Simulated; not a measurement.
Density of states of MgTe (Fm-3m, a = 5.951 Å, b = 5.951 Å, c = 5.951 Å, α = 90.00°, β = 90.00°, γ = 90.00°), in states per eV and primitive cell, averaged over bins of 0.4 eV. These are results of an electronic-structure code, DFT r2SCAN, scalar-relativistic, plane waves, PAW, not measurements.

Settings: cutoff 500 eV, Γ-centred mesh 8×8×8 on the computed 2-atom cell, Gaussian smearing of 0.02 eV; no spin polarisation.

The cell is relaxed at this level. The states (both spins) are summed by tetrahedra on a 12×12×12 mesh at the self-consistent density. Energies are bin centres; the table starts no lower than −8 eV and ends at 6 eV, or lower where the solved bands end.

The gap is 0.99 eV at this level, with the zero inside it.

```tsv
E − E_F (eV)	total	Te 5p	Mg 3s	Te 5s
-5.15	0.40	0.29	0.10	0.00
-4.75	0.95	0.72	0.20	0.02
-4.35	2.21	1.82	0.30	0.06
-3.95	0.59	0.45	0.09	0.04
-3.55	0.92	0.79	0.08	0.03
-3.15	1.02	0.91	0.06	0.03
-2.75	1.23	1.10	0.07	0.02
-2.35	1.72	1.58	0.07	0.01
-1.95	1.78	1.66	0.04	0.01
-1.55	1.75	1.66	0.02	0.01
-1.15	1.63	1.57	0.00	0.00
-0.75	0.80	0.78	0.00	0.00
-0.35	0.01	0.01	0.00	0.00
0.05	0.00	0.00	0.00	0.00
0.45	0.00	0.00	0.00	0.00
0.85	0.09	0.01	0.07	0.00
1.25	0.18	0.02	0.14	0.01
1.65	0.29	0.04	0.19	0.01
2.05	0.41	0.07	0.25	0.01
2.45	0.57	0.10	0.30	0.01
2.85	0.88	0.16	0.42	0.02
3.25	1.06	0.15	0.39	0.02
3.65	1.28	0.11	0.30	0.06
4.05	0.89	0.06	0.17	0.04
4.45	1.07	0.03	0.04	0.01
4.85	2.13	0.06	0.08	0.01
5.25	1.62	0.05	0.07	0.01
5.65	1.43	0.04	0.07	0.01
```

The columns after the total are the Löwdin projections on the occupied valence shells of the potentials. The rest of the total lies in shells that are empty in the free atom, which aren't projected, and between the atoms.

Spin-orbit coupling is left out, which matters for the bands of heavy elements.

This rock-salt form isn't the usual stable structure of the compound.

Cost: 1 run of about 0.37 core-minutes, on Arm Neoverse V1 (shared hosts).